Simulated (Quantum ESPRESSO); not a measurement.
Runs of Quantum ESPRESSO 7.5 on MnPt3. It takes space group Pm-3m (No. 221, cubic). Conventional cell: a = 3.900 Å, b = 3.900 Å, c = 3.900 Å, α = 90.00°, β = 90.00°, γ = 90.00°. Pt (site symmetry 4/mmm) has 8 Pt at 2.76 Å and 4 Mn at 2.76 Å as nearest neighbours. Mn (site symmetry m-3m) is surrounded by 12 Pt at 2.76 Å. 

| task | level | potentials or basis | form of the LDA correlation | gap on the mesh (eV) | pressure (GPa) | moment (μB) | V0 of scaled cells (Å³/atom) | B0 (GPa) |
| --- | --- | --- | --- | --- | --- | --- | --- | --- |
| band structure | PBEsol | GBRV 1.5 PBEsol | - | none | -5.7 | 4.22 | - | - |
| equation of state | LDA | GBRV 1.5 LDA | PZ81 | - | - | - | 14.18 | 274 |
| single point | PBEsol | GBRV 1.5 PBEsol | - | none | -5.7 | 4.22 | - | - |
| equation of state | PBEsol | GBRV 1.5 PBEsol | - | - | - | - | 14.51 | (a) |

Alike in all rows: spin collinear, ferromagnetic start; cell as given; k mesh 7 × 7 × 7; cutoff (eV) 612; smearing fermi-dirac 0.05 eV.

Q: Fill in the values left out.

A: (a) 253.

Caveats: spin-orbit coupling is left out, which moves the levels of the heavy elements (some runs).

A k mesh can miss the band edges, and the runs leave out spin-orbit coupling on Pt.

A gap of «none» marks a metal or a gap under the smearing width.

Wall time of the runs with 4 atoms in the input: PBEsol single point, 74 s; PBEsol band structure, 2.4 min; PBEsol equation of state, 6.7 min; LDA equation of state, 7 min. They ran on 2 MPI ranks of Intel Xeon at 2.7 GHz. Launch command of the longest: `OMP_NUM_THREADS=1 mpirun -n 2 pw.x -nk 2 -in pw.in > pw.out`. This isn't a like-for-like benchmark. The hosts were shared, so the times are rough.
